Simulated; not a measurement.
One input, then a changed one: TiMo

First run: DFT, PBE, PAW with the program's default frozen-core files, scalar-relativistic.

Command: `dft run input.yaml --threads 1 --pin off --max-ram 2048MiB --backend cpu --events-out ev --progress --plain --runs-dir out` It took 13 s on 1 thread of Arm Neoverse V2, on a shared host, peak memory 0.46 GiB.

```yaml
crystal:
  lattice:
    - [1.593572, -2.3604228448, 0.0]
    - [1.593572, 2.3604228448, 0.0]
    - [0.0, 0.0, 4.2507215034]
  atoms:
    - { symbol: Ti, position: [0.425, 0.425, 0.425] }
    - { symbol: Mo, position: [0.075, 0.075, 0.075] }
kpoints:
  mp_grid: { grid: [11, 11, 7] }
scf:
  occupations: { method: fermi_dirac, width: 0.05 }
hamiltonian:
  xc: pbe
  pseudopotentials: { kind: paw }
output:
  forces: true
  stress: true
  eigenvalues: true
  efg: { contact_densities: true }
  populations: true
```

The cell is Materials Project entry mp-1216655, used as a structure alone.

This run: one bond, the shortest of the undistorted cell, set to 1.860 Å.

It converges in 7 SCF iterations at a pressure of 35.0 GPa, largest force 8.529 eV/Å, cutoff 420 eV.

The input is then changed:

```diff
   occupations: { method: fermi_dirac, width: 0.05 }
+  lower_state_search: standard
 hamiltonian:
```

Question: Predict the outcome of the changed run.

Answer: It converges in 7 SCF iterations at a pressure of 35.0 GPa, largest force 8.529 eV/Å, cutoff 420 eV, free energy 0.0 meV/atom against the first run's.
